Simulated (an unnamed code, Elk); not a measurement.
InHg: Fourier components of the all-electron density

```
CELL_PARAMETERS angstrom
1.78600 1.03115 4.38933
-1.78600 1.03115 4.38933
0.00000 -2.06230 4.38933
ATOMIC_POSITIONS crystal
In 0.50000 0.50000 0.50000
Hg 0.00000 0.00000 0.00000
```

Atom numbers follow the list: In1, Hg2.

The cell is COD entry 2106113, as deposited and not checked against the literature; nothing was relaxed.

No spin–orbit coupling, which matters for the heavy atoms here.

Method: Elk 11.2.3 with local patches, DFT, PBE, all-electron APW+lo, Dirac cores, scalar-relativistic bands.

Numerical set-up: a Γ-centred 11×11×11 k mesh, Fermi–Dirac smearing of 0.0272 eV, R·Kmax = 8 on the mean sphere radius, lmax = 10, no spin polarisation; the unnamed code's LAPW agrees with Elk's plain run of this crystal in finding no gap (where the two part, Elk's levels and gaps are left out).

|F| is in electrons for the cell listed above (2 atoms), for atoms at rest (no thermal factor, no anomalous dispersion); h k l refer to that cell's reciprocal vectors, one member of each set of equal d and |F|.

```
  h k l  count   d (Å)  sin θ/λ (1/Å)  F modulus (e)
  1 1 1      2  4.3893          0.114          30.17
  0 1 0      6  3.0115          0.166          29.16
  0 1 1      6  2.7998          0.179         110.57
  1 2 1      6  2.2543          0.222         104.41
  2 2 2      2  2.1947          0.228         103.54
  2 1 2      6  2.0053          0.249          27.20
 1 0 -1      6  1.7860          0.280          96.67
  2 1 0     12  1.6543          0.302          26.03
  3 2 2      6  1.6073          0.311          25.87
1 -1 -1      6  1.5362          0.325          25.53
  0 0 2      6  1.5057          0.332          90.19
  3 3 3      2  1.4631          0.342              ?
  2 3 3      6  1.4531          0.344              ?
  2 2 0      6  1.3999          0.357              ?
  3 2 1     12  1.3853          0.361          86.87
  1 1 3      6  1.3337          0.375          24.55
  3 3 4      6  1.2116          0.413          81.28
  3 1 3      6  1.1947          0.419          23.70
 1 -2 0     12  1.1646          0.429          23.49
 1 2 -1     12  1.1512          0.434          79.07
```

Task: Fill in the row 2 2 0.

Result: |F| = 87.31 e.

Task: Fill in the row 3 3 3.

Result: |F| = 25.24 e.

Task: Fill in the row 2 3 3.

Result: |F| = 88.83 e.

Task: What is F(000)?

Result: The number of electrons in the cell, 129.

Wall time of the runs with 2 atoms in the input: unnamed code, 68 s on one thread of Arm Neoverse V1. The unnamed code was a development build.
